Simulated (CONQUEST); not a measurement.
# Nb (Im-3m) in CONQUEST: further runs

One crystal, Nb, is run at these levels: AM05, PBEint; tasks: single point.

All numbers are computed with CONQUEST 1.3; they aren't measurements. Logs are shortened: lines on timing, memory, paths and dates and some standing lists are left out, and cuts for length are marked.

### 1 Starting point

It takes space group Im-3m (No. 229, cubic). The conventional cell has a = 3.328 Å, b = 3.328 Å, c = 3.328 Å, α = 90.00°, β = 90.00°, γ = 90.00°. Nb (site symmetry m-3m) has 8 Nb at 2.88 Å as nearest neighbours.

### 2 Single point, AM05, collinear spin, ferrimagnetic start

Input file Conquest_input:

```
IO.Title Nb
IO.Coordinates coords.dat
IO.FractionalAtomicCoords F
IO.Iprint 2
IO.Iprint_init 1
General.NumberOfSpecies 2
General.PseudopotentialType hamann
General.FunctionalType -120135
General.DifferentFunctional T
AtomMove.TypeOfRun static
AtomMove.FullStress T
Grid.GridCutoff 100
DM.SolutionMethod diagon
Diag.MPMesh T
Diag.GammaCentred T
Diag.MPMeshX 6
Diag.MPMeshY 6
Diag.MPMeshZ 6
Diag.kT 0.00099223
minE.SCTolerance 1e-6
SC.MaxIters 100
IO.AtomChargeOutput T
Spin.SpinPolarised T
Spin.FixSpin F
SC.LinearMixingFactor 0.3
SC.MaxPulay 8
%block ChemicalSpeciesLabel
1 92.910 Nb_1
2 92.910 Nb_2
%endblock
%block Nb_1
Atom.SpinNeUp 6.7500
Atom.SpinNeDn 6.2500
%endblock
%block Nb_2
Atom.SpinNeUp 6.3750
Atom.SpinNeDn 6.6250
%endblock
```

Input file coords.dat:

```
    6.2888195701     0.0000000000     0.0000000000
    0.0000000000     6.2888195701     0.0000000000
    0.0000000000     0.0000000000     6.2888195701
2
  0.0000000000   0.0000000000   0.0000000000 1 T T T
  3.1444097851   3.1444097851   3.1444097851 2 T T T
```

Potentials or basis: PseudoDojo NC PBEsol, SZ, grid cutoff 100 Ha.

Launch:

```console
$ Conquest
```

Output:

```text
Simulation cell dimensions:     6.2888 a0 x     6.2888 a0 x     6.2888 a0

      Atomic coordinates (a0)
         Atom         X         Y         Z  Species
            1    0.0000    0.0000    0.0000        1
            2    3.1444    3.1444    3.1444        2

         Monkhorst-Pack mesh:   6 x   6 x   6 gamma-centred
        This calculation includes non-local pseudopotentials,
         with a maximum core radius of      8.30698119

    Job title: Nb
    Job to be run: static calculation

    Ground state search:
      Support functions represented with PAO basis
      1:1 PAO to SF mapping
      Spin-polarised electrons; population difference free
      Solving for the K matrix using diagonalisation
      Using Fermi-Dirac smearing

    Integration grid size:     32 x   32 x   32

    Integration grid spacing:  0.197 a0 x 0.197 a0 x 0.197 a0

    Number of species:  2
    --------------------------------------------------------
    |   #  mass (au)  Charge (e)  SF Rad (a0)  NSF  Label  |
    --------------------------------------------------------
    |   1     92.910      13.000        8.647   10  Nb_1   |
    |   2     92.910      13.000        8.647   10  Nb_2   |
    --------------------------------------------------------
          SCF tolerance:                 0.00000100
          SCF iterations:               100

    LibXC version:  6. 2. 2
    Using the GGA functional Armiento & Mattsson 05
    Using the GGA functional Armiento & Mattsson 05

           radial cut-off to be used is taken to be max PAO cut-off radius for this species:    8.306981

           greatest ang. mom. for making density from PAOs:  2

           radial cut-off to be used is taken to be max PAO cut-off radius for this species:    8.306981

           greatest ang. mom. for making density from PAOs:  2
    Minimum blocs/proc is      512. Maximum blocs/proc is      512
    set_atom_dens: In set_atomic_density, electrons (spin=1):      13.125000000000
    set_atom_dens: In set_atomic_density, electrons (spin=2):      12.875000000000
 matrix_size & matrix_size_padH =           20          20

    Screened ion int: energy:     -91.538597434350 Ha

    new_SC_potl: Starting.  Tolerance:  0.10000E-05

    PulayMixSC: Starting Pulay mixing, A_up =  0.300 A_dn =  0.300
    PulayMixSC: Spin populations are to be relaxed.
          Harris-Foulkes Energy            :      -124.352119018816126 Ha
          GroundState Energy (E-(1/2)TS)   :      -124.352143010698043 Ha
          Free Energy (E-TS)               :      -124.352167002579975 Ha
          DFT Total Energy                 :      -124.334985114854163 Ha
          Total number of electrons        :        25.999999999999595
          Number of electrons spin up      :        13.124999999999735
          Number of electrons spin down    :        12.874999999999860
          Spin polarisation (NeUP - NeDN)  :         0.249999999999876
    PulayMixSC: Pulay iteration     1 residual:              0.35198E-02
          Harris-Foulkes Energy            :      -124.343645082419329 Ha
          GroundState Energy (E-(1/2)TS)   :      -124.343671186795362 Ha
          Free Energy (E-TS)               :      -124.343697291171395 Ha
          DFT Total Energy                 :      -124.335824177878195 Ha
          Total number of electrons        :        26.000006278182830
          Number of electrons spin up      :        13.089239271774346
          Number of electrons spin down    :        12.910767006408483
          Spin polarisation (NeUP - NeDN)  :         0.178472265365864
    PulayMixSC: Pulay iteration     2 residual:              0.24628E-02
          Harris-Foulkes Energy            :      -124.336614196170643 Ha
          GroundState Energy (E-(1/2)TS)   :      -124.336655813303778 Ha
          Free Energy (E-TS)               :      -124.336697430436914 Ha
          DFT Total Energy                 :      -124.336598780445797 Ha
          Total number of electrons        :        26.000020554126195
          Number of electrons spin up      :        13.006372200098626
          Number of electrons spin down    :        12.993648354027567
          Spin polarisation (NeUP - NeDN)  :         0.012723846071060
    PulayMixSC: Pulay iteration     3 residual:              0.29838E-03
          Harris-Foulkes Energy            :      -124.336642482777251 Ha
          GroundState Energy (E-(1/2)TS)   :      -124.336681064392792 Ha
          Free Energy (E-TS)               :      -124.336719646008348 Ha
          DFT Total Energy                 :      -124.336591275430166 Ha
          Total number of electrons        :        26.000025363614608
          Number of electrons spin up      :        12.995430982804633
          Number of electrons spin down    :        13.004594380809975
          Spin polarisation (NeUP - NeDN)  :        -0.009163398005342
    PulayMixSC: Pulay iteration     4 residual:              0.11218E-03
          Harris-Foulkes Energy            :      -124.336631318682706 Ha
          GroundState Energy (E-(1/2)TS)   :      -124.336670201463789 Ha
          Free Energy (E-TS)               :      -124.336709084244873 Ha
          DFT Total Energy                 :      -124.336627751038975 Ha
          Total number of electrons        :        26.000024793717195
          Number of electrons spin up      :        12.996890385126077
          Number of electrons spin down    :        13.003134408591116
          Spin polarisation (NeUP - NeDN)  :        -0.006244023465038
    PulayMixSC: Pulay iteration     5 residual:              0.51395E-04
          Harris-Foulkes Energy            :      -124.336627558336716 Ha
          GroundState Energy (E-(1/2)TS)   :      -124.336666913512190 Ha
          Free Energy (E-TS)               :      -124.336706268687678 Ha
          DFT Total Energy                 :      -124.336628098873504 Ha
          Total number of electrons        :        26.000023630834633
          Number of electrons spin up      :        12.998935507236320
          Number of electrons spin down    :        13.001088123598311
          Spin polarisation (NeUP - NeDN)  :        -0.002152616361991
    PulayMixSC: Pulay iteration     6 residual:              0.33280E-04
          Harris-Foulkes Energy            :      -124.336628492250483 Ha
          GroundState Energy (E-(1/2)TS)   :      -124.336667898602741 Ha
          Free Energy (E-TS)               :      -124.336707304954999 Ha
          DFT Total Energy                 :      -124.336628492851389 Ha
          Total number of electrons        :        26.000023468292103
          Number of electrons spin up      :        12.999628183026333
          Number of electrons spin down    :        13.000395285265769
          Spin polarisation (NeUP - NeDN)  :        -0.000767102239436
    PulayMixSC: Pulay iteration     7 residual:              0.23342E-05
          Harris-Foulkes Energy            :      -124.336628187763068 Ha
          GroundState Energy (E-(1/2)TS)   :      -124.336667595213200 Ha
          Free Energy (E-TS)               :      -124.336707002663331 Ha
          DFT Total Energy                 :      -124.336628187624456 Ha
          Total number of electrons        :        26.000024311523106
          Number of electrons spin up      :        13.000083038439213
          Number of electrons spin down    :        12.999941273083891
          Spin polarisation (NeUP - NeDN)  :         0.000141765355322
    PulayMixSC: Pulay iteration     8 residual:              0.88564E-06
    PulayMixSC: Reached SCF tolerance of  0.88564E-06 after      8 iterations
      | Number of electrons (u/d)=        13.000083       12.999941
      |* band energy as 2Tr[K.H] =       -27.785575370047525 Ha
      |  screened ion-ion energy =       -91.538597434350137 Ha
      |  Ha correction           =         1.150481291342281 Ha
      |  XC correction           =        -6.162942135112746 Ha
      | GS Energy as E-(1/2)TS   =      -124.336667595213200 Ha
      | Free Energy as E-TS      =      -124.336707002663331 Ha
      |* Harris-Foulkes energy   =      -124.336628187763068 Ha
      |* DFT total energy        =      -124.336628187624456 Ha
      |  estimated accuracy      =        -0.000000000138613 Ha

    force: Forces on atoms (Ha/a0)
    force:  Atom   X              Y              Z
    force:     1   0.0000000000   0.0000000000   0.0000000000
    force:     2  -0.0000000002  -0.0000000002  -0.0000000004

    force: Maximum force :        0.00000000(Ha/a0) on atom         2 in z direction
    force: Force Residual:        0.00000000 Ha/a0
    force: Total stress:          7.25019434    -0.00000000     0.00000000 GPa
                             0.00000000     7.25019434     0.00000000
                             0.00000000     0.00000000     7.25019434
    force: Average pressure:     -7.25019434 GPa

    force: Finished force
    get_E_and_F: Change in energy during last step of electronic optimisation:  0.30449E-06

    BIBLIOGRAPHY: Please consider citing the following references in the conquest.bib file

    CONQUEST:         Bowler2002pt, Miyazaki2004, Nakata2020
    Basis:            Bowler2019
    DM:               Bowler:2006xr
    Pseudopotentials: Hamann2013, Bowler2019
    XC references from LibXC:
      R. Armiento and A. E. Mattsson.,  Phys. Rev. B 72, 085108 (2005)
      R. Armiento and A. E. Mattsson.,  Phys. Rev. B 72, 085108 (2005)

    Warnings written to file Conquest_warnings; please check
```

Wall time 42 s (1 thread of Intel Xeon Platinum 8375C at 2.90GHz (Ice Lake), shared host); peak memory 0.37 GiB.

What came out:

| Property | Result |
| --- | --- |
| Free energy | -3383.3742 eV |
| Pressure | -7.3 GPa |
| Band gap on the k mesh | none (metal or under the smearing width) |
| Net moment | 0.00 μB per cell |

Caveat: the potentials were made for another functional, which shifts forces and pressure; the atomic basis is small; the basis of atomic orbitals isn't converged, which shifts pressures, moduli and gaps.

### 3 Single point, PBEint, collinear spin, antiferromagnetic start

Changes to Conquest_input since step 2:

```diff
@@ -2,3 +2,3 @@
 IO.Coordinates coords.dat
-IO.FractionalAtomicCoords F
+IO.FractionalAtomicCoords T
 IO.Iprint 2
@@ -7,3 +7,4 @@
 General.PseudopotentialType hamann
-General.FunctionalType -120135
+General.DistanceUnits A
+General.FunctionalType -60062
 General.DifferentFunctional T
@@ -15,5 +16,5 @@
 Diag.GammaCentred T
-Diag.MPMeshX 6
-Diag.MPMeshY 6
-Diag.MPMeshZ 6
+Diag.MPMeshX 7
+Diag.MPMeshY 7
+Diag.MPMeshZ 7
 Diag.kT 0.00099223
@@ -35,4 +36,4 @@
 %block Nb_2
-Atom.SpinNeUp 6.3750
-Atom.SpinNeDn 6.6250
+Atom.SpinNeUp 6.2500
+Atom.SpinNeDn 6.7500
 %endblock
```

Input file coords.dat:

```
    3.3279000000     0.0000000000     0.0000000000
    0.0000000000     3.3279000000     0.0000000000
    0.0000000000     0.0000000000     3.3279000000
2
  0.0000000000   0.0000000000   0.0000000000 1 T T T
  0.5000000000   0.5000000000   0.5000000000 2 T T T
```

Potentials or basis: PseudoDojo NC PBEsol, SZP, grid cutoff 100 Ha.

Launch:

```console
$ Conquest
```

Run time: 2 min. Hardware: 1 thread of Intel Xeon Platinum 8175M at 2.50GHz (Skylake/Cascade Lake), shared host; peak memory 0.47 GiB.

The run converged. Its results:

```
Free energy            : -3386.2962 eV
Pressure               : -1.8 GPa
Band gap on the k mesh : none (metal or under the smearing width)
Net moment             : 0.00 μB per cell
```

Caveat: the log labels positions in bohr as Å; the potentials were made for another functional, which shifts forces and pressure; the atomic basis is small; the basis of atomic orbitals isn't converged, which shifts pressures, moduli and gaps.
